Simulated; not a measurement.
# CoH: magnetic anisotropy

One table from this session's results is given with a row withheld; the runs are named, their logs left out.

Computed with an electronic-structure code (DFT PBE, with the methods named in each step, unless a step's input says otherwise).

### Starting point

Symmetry: R-3m, No. 166, trigonal system. The conventional cell has a = 2.520 Å, b = 2.520 Å, c = 6.831 Å, α = 90.00°, β = 90.00°, γ = 120.00°. Co (site symmetry -3m) has 6 H at 1.85 Å as nearest neighbours. Around H (site symmetry -3m) lie 6 Co at 1.85 Å.

Coordinates:

```cif
data_structure
_symmetry_space_group_name_H-M 'R-3m:H'
_symmetry_Int_Tables_number 166
_cell_length_a 2.5196
_cell_length_b 2.5196
_cell_length_c 6.8311
_cell_angle_alpha 90.000
_cell_angle_beta 90.000
_cell_angle_gamma 120.000
_cell_volume 37.56
loop_
_atom_site_label
_atom_site_type_symbol
_atom_site_symmetry_multiplicity
_atom_site_Wyckoff_symbol
_atom_site_fract_x
_atom_site_fract_y
_atom_site_fract_z
_atom_site_occupancy
Co1 Co 3 a 0.00000 0.00000 0.00000 1
H1 H 3 b 0.66667 0.33333 0.83333 1
```

The file gives the conventional cell by its symmetry; the runs use the cell typed in the input.

Atoms are numbered in the order of the input: Co1, H2.

The first run:

Contents of input.yaml:

```yaml
crystal:
  lattice:
    - [0.1268737981, 1.9085321312, 1.9085321312]
    - [1.9085321312, 0.1268737981, 1.9085321312]
    - [1.9085321312, 1.9085321312, 0.1268737981]
  atoms:
    - { symbol: Co, position: [0.0, 0.0, 0.0], spin: 2.0 }
    - { symbol: H, position: [0.5, 0.5, 0.5] }
magnetization:
  spin_polarized: true
kpoints:
  mp_grid: { grid: [12, 12, 12] }
scf:
  occupations: { method: fermi_dirac, width: 0.025 }
  lower_state_search: "off"
hamiltonian:
  xc: pbe
  pseudopotentials: { kind: paw }
output:
  forces: true
  stress: true
  eigenvalues: true
```

Started as:

```
dft run input.yaml --threads 3 --pin off --max-ram 6144MiB --backend cpu --events-out ev --progress --plain --runs-dir out
```

Among the steps run: Collinear moments without spin-orbit coupling, PAW; Collinear moments without spin-orbit coupling, LAPW; Spin-orbit coupling in one pass over the collinear state, moments along 001, LAPW; Spin-orbit coupling in one pass over the collinear state, moments along 100, LAPW; Spin-orbit coupling in one pass over the collinear state, moments along 210, LAPW; Spin-orbit coupling, moments along 001, LAPW; Spin-orbit coupling, moments along 100, LAPW; Spin-orbit coupling, moments along 001, PAW; Spin-orbit coupling, moments along 100, PAW.

One of the session's tables, all rows but one given; the rest of the session is left out.

```
               method  direction  largest spin moment (μB)
       LAPW, one pass        001                      1.19
       LAPW, one pass        100                      1.19
       LAPW, one pass        210                      1.19
LAPW, self-consistent        001                      1.19
LAPW, self-consistent        100                      1.19
 PAW, self-consistent        001                      1.13
 PAW, self-consistent        100                         ?
```

Q: Estimate the row for PAW, self-consistent, 100 from the others.

**Answer.** largest spin moment (μB): 1.12. In the column «largest spin moment (μB)» it is the lowest.

Caveats from the session: Shape anisotropy and temperature are left out.

Run times: 9 timed runs behind this (inputs of 2 atoms) took 3.5 s to 2.7 min of wall time each (median 25 s), on 3 threads of Arm Neoverse V2. The hosts were shared, so the times are rough. The program was a development build.
